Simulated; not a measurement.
# Y3CuSiS7: gradients and densities at the nuclei, part 2 of 3

Wanted: quadrupolar parameters for every site of Y3CuSiS7, with a sense of how robust they are. The cell is a computed entry of the Materials Project. Planned: a single point, then r2SCAN, then a check of dispersion.

DFT, PBE, plane-wave PAW, default files, scalar-relativistic, as far as a step names no other. The steps go on from the part before.

### Step 3. Functional r2SCAN

Edit input.yaml of step 2 so:

```diff
@@ -35,3 +35,3 @@
 hamiltonian:
-  xc: pbe
+  xc: r2scan
   pseudopotentials: { kind: paw }
@@ -44 +44,5 @@
     contact_densities: true
+  write_density: true
+  write_potential: true
+  elf: true
+  volumetric_format: npy
```

Launch:

```bash
$ dft run input.yaml --threads 1 --pin off --max-ram 2560MiB --backend cpu --events-out ev --progress --plain --runs-dir out
```

Standard output:

```text
Warning: RAYON_NUM_THREADS=1 ignored (pool sized by the plan → 1); use --threads N
Y: output.efg is read without spin–orbit coupling, which moves field gradients at and beside such atoms by some per cent and up to a factor of two; PAW files take it under magnetization.noncollinear and magnetization.spin_orbit
Engine: dft, aarch64-unknown-linux-gnu
Pseudopotentials: kind: paw
Pseudopotential: Y, paw, valence charge 11, recommended cutoff 500 eV (meta_gga), Y.paw
Pseudopotential: Si, paw, valence charge 4, recommended cutoff 500 eV (meta_gga), Si.paw
Pseudopotential: Cu, paw, valence charge 19, recommended cutoff 500 eV (meta_gga), Cu.paw
Pseudopotential: S, paw, valence charge 6, recommended cutoff 500 eV (meta_gga), S.paw
Functional definition: r2SCAN
  parameter k0 = 0.174
  parameter k1 = 0.065
  parameter a1 = 4.9479
  exchange = r2scan_x(k0 = k0, k1 = k1, a1 = a1)
  correlation = r2scan_c
Crystal: 24 atoms, lattice volume = 486.978 Å³
Basis set: ecut = 500 eV, 12333 PW (Γ), exchange–correlation on 300×300×180 points (64 copies of the dense FFT grid, shifted against one another)
Bands: 122, of which v1, the nominal top of the filled ones, is band 98 counted from 1 (97 counted from 0)
Symmetry: 6 space group operations
Space group: P63 (ITA 173), of the structure as read, at distance tolerance 7.9e-5 Å
k-points: 12 of 80 (time reversal used)
Non-local potential: Y, projectors of the file, l = 0: 3, l = 1: 2, l = 2: 2, l = 3: 1
Non-local potential: Si, projectors of the file, l = 0: 2, l = 1: 2, l = 2: 2
Non-local potential: Cu, projectors of the file, l = 0: 3, l = 1: 2, l = 2: 3, l = 3: 1
Non-local potential: S, projectors of the file, l = 0: 2, l = 1: 2, l = 2: 2
PAW form: soft (Blöchl's): semilocal exchange-correlation on the pseudo side does not see the compensation charge
PAW frozen core: Y, regenerated for the run's functional (the file was generated under x = pbe(κ = 0.804, μ = 0.2195149727645171), c = pbe(β = 0.06672455060314922))
PAW frozen core: Si, regenerated for the run's functional (the file was generated under x = pbe(κ = 0.804, μ = 0.2195149727645171), c = pbe(β = 0.06672455060314922))
PAW frozen core: Cu, regenerated for the run's functional (the file was generated under x = pbe(κ = 0.804, μ = 0.2195149727645171), c = pbe(β = 0.06672455060314922))
PAW frozen core: S, regenerated for the run's functional (the file was generated under x = pbe(κ = 0.804, μ = 0.2195149727645171), c = pbe(β = 0.06672455060314922))
PAW one-centre angular grid: Y, 590 points (default); XC on 160 Gauss nodes
PAW one-centre angular grid: Si, 302 points (default); XC on 160 Gauss nodes
PAW one-centre angular grid: Cu, 590 points (default); XC on 160 Gauss nodes
PAW one-centre angular grid: S, 302 points (default); XC on 160 Gauss nodes
Initial density: superposition of atomic densities (neutral atoms: chi_scale 0, normalization atom), corrected by the library's trained network
Initial wavefunctions: pseudopotential atomic-orbital guess
Functional: x = r2scan, c = r2scan; τ floored in thin density (d = 2e-4 eV/Å³)
SCF iter   1: F=—  HF=-50422.755242 eV  |F-HF|=—  |Δ(HF+E_count)|=         —  Δρ=1.36e-2  dr2=7.46e-1  dr2_τ=1.86e-1  ethr=1.77e-3  ⟨swp⟩=7.3  Hψ=6396  notcnv=0  defer=9
preconditioner: auto → Resta (q_TF=auto, 2.344 Å⁻¹)  ε∞=5.7  [insulator: Δε(μ)=2.331 eV  Ē_g=8.955 eV  σ=0.020 eV  W_gap=1.00  n_scr=112 (ndim 8)  ℏωp=19.3 eV  f_vac=0.000  D(μ)=0.00/eV (n_scr^D=0)  ε∞_Penn≈5.7]
SCF iter   2: F=—  HF=-50423.108035 eV  |F-HF|=—  |Δ(HF+E_count)|=   3.53e-1  Δρ=1.17e-2  dr2=4.18e-1  dr2_τ=5.27e-3  ethr=3.81e-4  ⟨swp⟩=3.0  Hψ=2991  notcnv=0  defer=220
SCF iter   3: F=—  HF=-50423.014580 eV  |F-HF|=—  |Δ(HF+E_count)|=   9.35e-2  Δρ=4.72e-3  dr2=1.06e-1  dr2_τ=9.30e-4  ethr=2.13e-4  ⟨swp⟩=2.2  Hψ=2528  notcnv=0  defer=220
SCF iter   4: F=—  HF=-50422.998084 eV  |F-HF|=—  |Δ(HF+E_count)|=   1.65e-2  Δρ=1.11e-3  dr2=4.38e-3  dr2_τ=2.25e-4  ethr=5.42e-5  ⟨swp⟩=3.8  Hψ=2704  notcnv=0  defer=219
SCF iter   5: F=—  HF=-50422.998710 eV  |F-HF|=—  |Δ(HF+E_count)|=   6.26e-4  Δρ=4.48e-4  dr2=9.93e-4  dr2_τ=3.53e-5  ethr=2.24e-6  ⟨swp⟩=2.0  Hψ=1794  notcnv=0  defer=219
SCF iter   6: F=—  HF=-50422.998663 eV  |F-HF|=—  |Δ(HF+E_count)|=   4.67e-5  Δρ=1.52e-4  dr2=1.77e-4  dr2_τ=1.25e-6  ethr=5.07e-7  ⟨swp⟩=2.1  Hψ=1845  notcnv=0  defer=219
SCF iter   7: F=—  HF=-50422.998654 eV  |F-HF|=—  |Δ(HF+E_count)|=   9.76e-6  Δρ=7.14e-5  dr2=2.44e-5  dr2_τ=2.59e-7  ethr=9.03e-8  ⟨swp⟩=2.1  Hψ=1857  notcnv=0  defer=219
SCF iter   8: F=—  HF=-50422.998957 eV  |F-HF|=—  |Δ(HF+E_count)|=   3.03e-4  Δρ=6.85e-6  dr2=2.31e-7  dr2_τ=1.25e-8  ethr=1.24e-8  ⟨swp⟩=2.0  Hψ=1840  notcnv=0  defer=219
SCF iter   9: F=—  HF=-50422.998957 eV  |F-HF|=—  |Δ(HF+E_count)|=   7.84e-8  Δρ=5.52e-6  dr2=1.24e-7  dr2_τ=1.87e-9  ethr=5.10e-11  ⟨swp⟩=15.8  Hψ=11274  notcnv=0
SCF iter  10: F=-50422.998957 eV  HF=-50422.998957 eV  |F-HF|=2.26e-10  |Δ(HF+E_count)|=   9.12e-9  Δρ=6.46e-7  dr2=1.67e-9  dr2_τ=9.92e-11  ethr=5.10e-11  ⟨swp⟩=8.0  Hψ=8359  notcnv=0
SCF 1 converged in 10 iterations: F = -50422.998957 eV  dr2 = 1.67e-9
SCF converged after 10 iterations
Free energy (F): -50422.998957 eV
Harris-Foulkes:  -50422.998957 eV  (|F-HF|=2.26e-10)
Internal energy: -50422.998957 eV  (E = F + TS)
E sigma→0 (E₀):  -50422.998957 eV
Fermi energy:    9.261677 eV
--- Per-component energies (eV) ---
  E_band       = -1709.980173
  E_kinetic    = 4014.322010
  E_local      = -20690.275242  (includes V_loc(G=0)·N_el)
  E_nonlocal   = 1536.316365
  E_hartree    = 8832.700077
  E_xc         = -2578.936997
  E_vxc        = -3023.078193  (∫ρ·V_xc dr)
  E_paw        = -29984.286712  (= ΣΔE_a)
  E_vpaw       = -1368.225231  (= ΣTr[D̂ρ^β])
  E_aug_tail   = 0.000333  (compensation charges beyond the density's cutoff)
  E_vtau       = 155.564485  (kinetic-family band-sum trace: ∫τ·v_τ [+ j·A + Jᵃ·Aᵃ] dr)
  E_ewald      = -11549.623255
  E_core_change = -3.215537  (= ΣΔE_core)
  E_smearing   = -0.000000  (= −TS)
  E_closure    = -0.000000  (closes the sum)
  Σ components = -50422.998957   (vs F -50422.998957, Δ=0.00e0)
--- Forces (eV/Å), atoms counted from 1 ---
  atom   1  Y      0.00405198     0.02258871    -0.00868684
  atom   2  Y     -0.00405198    -0.02258871    -0.00868684
  atom   3  Y      0.01753640    -0.01480347    -0.00868684
  atom   4  Y      0.02158839     0.00778523    -0.00868684
  atom   5  Y     -0.01753640     0.01480347    -0.00868684
  atom   6  Y     -0.02158839    -0.00778523    -0.00868684
  atom   7  Si     0.00000000     0.00000000     0.02990922
  atom   8  Si    -0.00000000    -0.00000000     0.02990922
  atom   9  Cu    -0.00000000    -0.00000000     0.02546818
  atom  10  Cu     0.00000000     0.00000000     0.02546818
  atom  11  S     -0.17385053     0.05804855    -0.04512435
  atom  12  S      0.03769025     0.15745003    -0.04643694
  atom  13  S     -0.00000000    -0.00000000     0.24536528
  atom  14  S     -0.03665374     0.17958325    -0.04512435
  atom  15  S     -0.15520085    -0.04608430    -0.04643694
  atom  16  S     -0.03769025    -0.15745003    -0.04643694
  atom  17  S      0.15520085     0.04608430    -0.04643694
  atom  18  S      0.03665374    -0.17958325    -0.04512435
  atom  19  S      0.13719678     0.12153470    -0.04512435
  atom  20  S      0.00000000     0.00000000     0.24536528
  atom  21  S     -0.11751060     0.11136573    -0.04643694
  atom  22  S     -0.13719678    -0.12153470    -0.04512435
  atom  23  S      0.11751060    -0.11136573    -0.04643694
  atom  24  S      0.17385053    -0.05804855    -0.04512435
  max |Σ_I F_I| component: 3.40e-6 eV/Å
--- Stress (GPa, compression-positive) ---
       -1.185117       0.000000      -0.000000
       -0.000000      -1.185117       0.000000
       -0.000000       0.000000      -0.984281
  P = ⅓ Tr σ = -1.1182 GPa (-11.182 kbar)
--- PAW observables at the nuclei: V_zz in 10²¹ V/m², potentials from the cell's mean, atoms counted from 1 ---
  atom   1  Y  V_zz =    -5.083433   η = 0.8080   by run symmetry: allowed
            electrostatic potential = -5712.520413 V   contact ρ = 443554.820740 e/Å³
  atom   2  Y  V_zz =    -5.083433   η = 0.8080   by run symmetry: allowed
            electrostatic potential = -5712.520413 V   contact ρ = 443554.820740 e/Å³
  atom   3  Y  V_zz =    -5.083433   η = 0.8080   by run symmetry: allowed
            electrostatic potential = -5712.520413 V   contact ρ = 443554.820742 e/Å³
  atom   4  Y  V_zz =    -5.083433   η = 0.8080   by run symmetry: allowed
            electrostatic potential = -5712.520413 V   contact ρ = 443554.820741 e/Å³
  atom   5  Y  V_zz =    -5.083433   η = 0.8080   by run symmetry: allowed
            electrostatic potential = -5712.520413 V   contact ρ = 443554.820742 e/Å³
  atom   6  Y  V_zz =    -5.083433   η = 0.8080   by run symmetry: allowed
            electrostatic potential = -5712.520413 V   contact ρ = 443554.820741 e/Å³
  atom   7  Si V_zz =    -0.935417   η = 0.0000   by run symmetry: allowed
            electrostatic potential = -1358.420188 V   contact ρ = 12786.875990 e/Å³
  atom   8  Si V_zz =    -0.935417   η = 0.0000   by run symmetry: allowed
            electrostatic potential = -1358.420188 V   contact ρ = 12786.875990 e/Å³
  atom   9  Cu V_zz =    +8.797634   η = 0.0000   by run symmetry: allowed   C_q = -46.7997 MHz
            electrostatic potential = -3756.529932 V   contact ρ = 147418.315838 e/Å³
  atom  10  Cu V_zz =    +8.797634   η = 0.0000   by run symmetry: allowed   C_q = -46.7997 MHz
            electrostatic potential = -3756.529932 V   contact ρ = 147418.315838 e/Å³
  atom  11  S  V_zz =    -2.494768   η = 0.9875   by run symmetry: allowed   C_q = +4.1864 MHz
            electrostatic potential = -1635.037416 V   contact ρ = 19735.626902 e/Å³
  atom  12  S  V_zz =    +9.956408   η = 0.1522   by run symmetry: allowed   C_q = -16.7077 MHz
            electrostatic potential = -1634.919706 V   contact ρ = 19736.779571 e/Å³
  atom  13  S  V_zz =    +9.597857   η = 0.0000   by run symmetry: allowed   C_q = -16.1060 MHz
            electrostatic potential = -1634.788568 V   contact ρ = 19736.500956 e/Å³
  atom  14  S  V_zz =    -2.494768   η = 0.9875   by run symmetry: allowed   C_q = +4.1864 MHz
            electrostatic potential = -1635.037416 V   contact ρ = 19735.626903 e/Å³
  atom  15  S  V_zz =    +9.956408   η = 0.1522   by run symmetry: allowed   C_q = -16.7077 MHz
            electrostatic potential = -1634.919706 V   contact ρ = 19736.779571 e/Å³
  atom  16  S  V_zz =    +9.956408   η = 0.1522   by run symmetry: allowed   C_q = -16.7077 MHz
            electrostatic potential = -1634.919706 V   contact ρ = 19736.779571 e/Å³
  atom  17  S  V_zz =    +9.956408   η = 0.1522   by run symmetry: allowed   C_q = -16.7077 MHz
            electrostatic potential = -1634.919706 V   contact ρ = 19736.779571 e/Å³
  atom  18  S  V_zz =    -2.494768   η = 0.9875   by run symmetry: allowed   C_q = +4.1864 MHz
            electrostatic potential = -1635.037416 V   contact ρ = 19735.626903 e/Å³
  atom  19  S  V_zz =    -2.494768   η = 0.9875   by run symmetry: allowed   C_q = +4.1864 MHz
            electrostatic potential = -1635.037416 V   contact ρ = 19735.626902 e/Å³
  atom  20  S  V_zz =    +9.597857   η = 0.0000   by run symmetry: allowed   C_q = -16.1060 MHz
            electrostatic potential = -1634.788568 V   contact ρ = 19736.500956 e/Å³
  atom  21  S  V_zz =    +9.956408   η = 0.1522   by run symmetry: allowed   C_q = -16.7077 MHz
            electrostatic potential = -1634.919706 V   contact ρ = 19736.779571 e/Å³
  atom  22  S  V_zz =    -2.494768   η = 0.9875   by run symmetry: allowed   C_q = +4.1864 MHz
            electrostatic potential = -1635.037416 V   contact ρ = 19735.626902 e/Å³
  atom  23  S  V_zz =    +9.956408   η = 0.1522   by run symmetry: allowed   C_q = -16.7077 MHz
            electrostatic potential = -1634.919706 V   contact ρ = 19736.779571 e/Å³
  atom  24  S  V_zz =    -2.494768   η = 0.9875   by run symmetry: allowed   C_q = +4.1864 MHz
            electrostatic potential = -1635.037416 V   contact ρ = 19735.626902 e/Å³
--- Band table (eV; the first three rows and the last of 12) ---
  k-point 0: bands = ["-107.0293", "-107.0285", "-62.9009", "-62.9009", "-62.8998", "-62.8998", "-62.8155", "-62.8015", "-35.6529", "-35.6507", "-35.6507", "-35.6480", "-35.6480", "-35.6471", "-15.0201", "-15.0119", "-15.0119", "-15.0053", "-14.9932", "-14.9932", "-14.9840", "-14.9699", "-14.9699", "-14.9635", "-14.9544", "-14.9544", "-14.9501", "-14.9314", "-14.9314", "-14.9231", "-14.9231", "-14.9156", "-6.4861", "-6.1013", "-4.7589", "-4.7589", "-4.7314", "-4.5661", "-4.5661", "-4.4318", "-4.3639", "-4.1419", "-4.1419", "-4.0677", "-3.9773", "-3.9773", "0.9687", "1.3188", "2.6170", "3.0253", "3.3930", "3.3930", "3.7163", "3.7163", "3.8021", "4.1151", "4.3089", "4.3089", "4.3388", "4.4462", "4.4462", "4.6618", "4.6618", "4.8508", "4.9299", "4.9299", "5.0179", "5.0179", "5.5472", "5.5472", "5.7060", "5.7060", "5.7262", "5.7649", "5.7649", "5.9286", "6.0604", "6.2189", "6.2189", "6.2483", "6.2483", "6.3223", "6.5918", "6.5918", "6.6787", "6.7259", "6.7259", "7.1033", "7.1033", "7.1138", "7.1138", "7.1873", "7.6149", "7.8072", "7.8072", "7.8292", "8.1230", "8.1230", "10.8658", "10.9015", "10.9015", "11.3664", "11.5728", "11.6132", "11.6132", "11.8027", "11.8027", "11.9762", "11.9900", "12.3403", "12.3912", "12.3912", "12.5906", "12.6240", "12.6240", "12.6980", "12.6980", "12.8853", "12.8853", "13.0979", "13.0979", "13.1040"]
  k-point 1: bands = ["-107.0292", "-107.0286", "-62.9008", "-62.9008", "-62.8999", "-62.8999", "-62.8142", "-62.8029", "-35.6524", "-35.6505", "-35.6504", "-35.6482", "-35.6482", "-35.6477", "-15.0296", "-15.0203", "-15.0147", "-15.0073", "-14.9997", "-14.9870", "-14.9838", "-14.9804", "-14.9642", "-14.9631", "-14.9514", "-14.9494", "-14.9461", "-14.9320", "-14.9311", "-14.9264", "-14.9221", "-14.9121", "-6.3833", "-6.0444", "-4.7173", "-4.7168", "-4.6986", "-4.6044", "-4.5428", "-4.5290", "-4.4597", "-4.1643", "-4.1366", "-4.1056", "-4.0125", "-3.9653", "0.9385", "1.3810", "3.0528", "3.1793", "3.2104", "3.4742", "3.5247", "3.7662", "3.8879", "3.9280", "4.0786", "4.1068", "4.1088", "4.1586", "4.6901", "4.7716", "4.8030", "4.8578", "5.1146", "5.1180", "5.1696", "5.2372", "5.4485", "5.4677", "5.4836", "5.5161", "5.7273", "5.7931", "5.8761", "5.9361", "6.1014", "6.1844", "6.2012", "6.2660", "6.3702", "6.4685", "6.6549", "6.6782", "6.6859", "6.6977", "6.7723", "6.8596", "7.0404", "7.0689", "7.1203", "7.1888", "7.1933", "7.6408", "7.7935", "7.9211", "7.9259", "8.2121", "10.9911", "11.0309", "11.0618", "11.1063", "11.4297", "11.6491", "11.6684", "11.6955", "11.7121", "11.8736", "11.9920", "12.1695", "12.2126", "12.3061", "12.4361", "12.5400", "12.5415", "12.6379", "12.7998", "12.9245", "12.9916", "13.1271", "13.1278", "13.1456"]
  k-point 2: bands = ["-107.0290", "-107.0288", "-62.9005", "-62.9005", "-62.9002", "-62.9002", "-62.8107", "-62.8064", "-35.6509", "-35.6498", "-35.6497", "-35.6491", "-35.6489", "-35.6488", "-15.0386", "-15.0331", "-15.0190", "-15.0135", "-15.0068", "-15.0015", "-14.9718", "-14.9706", "-14.9649", "-14.9629", "-14.9471", "-14.9443", "-14.9435", "-14.9368", "-14.9336", "-14.9326", "-14.9150", "-14.9082", "-6.1363", "-5.9771", "-4.8706", "-4.8259", "-4.6173", "-4.6155", "-4.5332", "-4.5246", "-4.4205", "-4.2373", "-4.1526", "-4.0913", "-4.0756", "-4.0043", "1.0331", "1.2698", "3.1579", "3.2937", "3.4403", "3.5902", "3.6852", "3.7221", "3.8373", "3.8828", "3.9318", "4.0376", "4.1009", "4.3091", "4.7305", "4.7807", "4.8494", "4.9202", "5.0883", "5.1238", "5.1443", "5.2117", "5.3110", "5.4116", "5.5343", "5.5812", "5.7067", "5.7761", "5.8511", "5.9370", "5.9827", "6.0229", "6.0930", "6.2224", "6.2699", "6.3876", "6.5610", "6.6408", "6.7127", "6.7145", "6.7205", "6.8478", "6.9624", "7.1247", "7.2030", "7.2056", "7.2374", "7.3543", "7.7424", "7.7628", "8.0915", "8.2073", "11.0768", "11.2560", "11.3096", "11.3532", "11.3728", "11.5034", "11.6763", "11.6957", "11.7644", "11.7990", "11.9011", "12.0085", "12.0868", "12.3794", "12.4276", "12.4501", "12.4637", "12.5588", "12.5982", "12.8248", "12.8721", "12.9664", "13.0499", "13.1772"]
  k-point 11: bands = ["-107.0290", "-107.0288", "-62.9005", "-62.9005", "-62.9002", "-62.9002", "-62.8107", "-62.8064", "-35.6505", "-35.6501", "-35.6499", "-35.6492", "-35.6489", "-35.6486", "-15.0378", "-15.0323", "-15.0136", "-15.0062", "-15.0029", "-14.9966", "-14.9788", "-14.9739", "-14.9709", "-14.9635", "-14.9559", "-14.9531", "-14.9431", "-14.9381", "-14.9284", "-14.9244", "-14.9157", "-14.9087", "-6.0696", "-6.0172", "-4.8719", "-4.8573", "-4.7621", "-4.5845", "-4.5672", "-4.5236", "-4.3176", "-4.2133", "-4.1316", "-4.0945", "-4.0466", "-4.0131", "1.0998", "1.1767", "3.0561", "3.1638", "3.3489", "3.3778", "3.6636", "3.7196", "3.9274", "3.9835", "4.1353", "4.2051", "4.3425", "4.4246", "4.6066", "4.6983", "4.8820", "4.9393", "5.0750", "5.1231", "5.1756", "5.2058", "5.3134", "5.4096", "5.4844", "5.5936", "5.6237", "5.6857", "5.7874", "5.8637", "5.9334", "6.0390", "6.2561", "6.3363", "6.3870", "6.4797", "6.5060", "6.5906", "6.6962", "6.7874", "6.8616", "6.9128", "6.9620", "7.0672", "7.1602", "7.2197", "7.2544", "7.3000", "7.6927", "7.6996", "7.9527", "8.0035", "10.9447", "10.9857", "11.1445", "11.4244", "11.5114", "11.6084", "11.6367", "11.7792", "11.8391", "11.8901", "11.9436", "12.1190", "12.2248", "12.2792", "12.3598", "12.4245", "12.5045", "12.5535", "12.6898", "12.7238", "12.7771", "12.8978", "13.0079", "13.0630"]
--- Löwdin populations: 24 sites ---
  site symbol       q [e]
     0      Y     10.1877
     1      Y     10.1877
     2      Y     10.1877
     3      Y     10.1877
     4      Y     10.1877
     5      Y     10.1877
     6     Si      3.2398
     7     Si      3.2398
     8     Cu     18.3901
     9     Cu     18.3901
    10      S      6.5431
    11      S      6.3805
    12      S      6.4196
    13      S      6.5431
    14      S      6.3805
    15      S      6.3805
    16      S      6.3805
    17      S      6.5431
    18      S      6.5431
    19      S      6.4196
    20      S      6.3805
    21      S      6.5431
    22      S      6.3805
    23      S      6.5431
  spilling = 0.006294 (of n_electrons = 196.000000)
```

It took 5.3 min on 1 thread of Arm Neoverse V1, shared host; peak memory 1.9 GiB.

State: gap on the mesh 2.11 eV, largest force 0.245 eV/Å, pressure -1.1 GPa.

What changed since step 2 (V_zz in 10²¹ V/m²):

| site | atoms | V_zz, PBE | V_zz, r2SCAN | η, PBE | η, r2SCAN |
| --- | --- | --- | --- | --- | --- |
| Y | 1, 2, 3, … | -5.10 | -5.08 | 0.79 | 0.81 |
| Si | 7, 8 | -0.93 | -0.94 | 0.00 | 0.00 |
| Cu | 9, 10 | 7.12 | 8.80 | 0.00 | 0.00 |
| S11 | 11, 14, 18, … | 2.55 | -2.49 | 0.95 | 0.99 |
| S12 | 12, 15, 16, … | 9.62 | 9.96 | 0.17 | 0.15 |
| S13 | 13, 20 | 9.57 | 9.60 | 0.00 | 0.00 |

The sizes of the gradients above 0.15 moved by 1.3 % in the median, 24 % at the site that moves most (small gradients counted from 0.15; Cu, 7.12 to 8.80), with a change of sign at S11 (η is near 1 before and after, so this only swaps two nearly equal components). The cutoff follows the datasets, from 420 to 500 eV.

Density in a lattice plane of the grid's cell (edges 9.93 and 9.93 Å, at 0.219 of the third edge), which holds Y and Cu and S.

Values in e/Å³, 12 rows by 12 columns:
```
 0.88  0.86  0.22  0.80  0.07  0.06  0.10  0.06  0.22  0.95  0.85  0.88
 0.23  0.96  0.92  0.15  0.05  0.12  0.08  0.09  0.91  0.24  0.72  0.17
 0.29  0.21  0.09  0.07  0.24  0.26  0.06  0.14  0.79  0.75  0.26  0.75
 0.20  0.06  0.08  0.26  0.51  0.24  0.05  0.06  0.13  0.16  2.77  3.47
 0.08  0.10  0.12  0.24  0.26  0.13  0.06  0.05  0.08  0.42  2.90  0.84
 0.09  0.06  0.05  0.06  0.08  0.10  0.08  0.16  0.13  0.12  0.16  0.13
 0.05  0.07  0.14  0.09  0.06  0.08  0.13  0.14  0.10  0.10  0.14  0.16
 0.13  0.79  0.92  0.21  0.23  0.82  0.16  0.10  0.13  0.10  0.13  0.09
 0.74  0.23  0.96  0.33  3.36  2.88  0.12  0.10  0.10  0.14  0.42  0.15
 0.72  0.86  0.24  0.73  2.76  0.45  0.13  0.14  0.18  2.86  2.76  0.25
 0.91  0.86  0.17  0.24  0.15  0.09  0.16  0.13  0.83  3.47  0.77  0.17
60.78  0.91  0.72  0.74  0.13  0.05  0.09  0.08  0.20  0.29  0.23  0.88
```
Columns run along the first of these edges and rows up along the second, over one cell in 12 and 12 even steps from the bottom left corner. Atoms in the plane (fractional): Y at (0.36, 0.23), Y at (0.87, 0.64), Y at (0.77, 0.13), Cu at (0.00, 0.00), S at (0.16, 0.91), S at (0.09, 0.26), S at (0.74, 0.84).

ELF in the same plane.

Ten even steps from '0' (0.01) to '9' (0.89):
```
415846982001221015898314
169306960013420289889511
489779710123201795059622
389985001232003883498300
136520024542005899972365
200001367752003788418999
001222577631000111178588
023323565421100000398992
023211232232002431378610
001000001331025630000121
000000001210255310002552
003676300000232011113652
179999610242000122114530
896489418997001221001002
970397288696001110024206
977982597891111101899618
887630599712554128879517
111220121015664069798123
342256652013321069961121
951599984000000012124315
```
Columns run along the first of these edges and rows up along the second, over one cell in 24 and 20 even steps from the bottom left corner. Atoms in the plane (fractional): Y at (0.36, 0.23), Y at (0.87, 0.64), Y at (0.77, 0.13), Cu at (0.00, 0.00), S at (0.16, 0.91), S at (0.09, 0.26), S at (0.74, 0.84).

Both are smooth fields of the valence electrons: close to the nuclei they are not physical.

Outside the cores ELF peaks at 0.92 in the shell around S, 0.9 Å from S; 0.92 on the S–Y line, 1.0 Å from S; 0.90 on the Si–S line, 1.0 Å from Si.

[end of part 2 of 3]
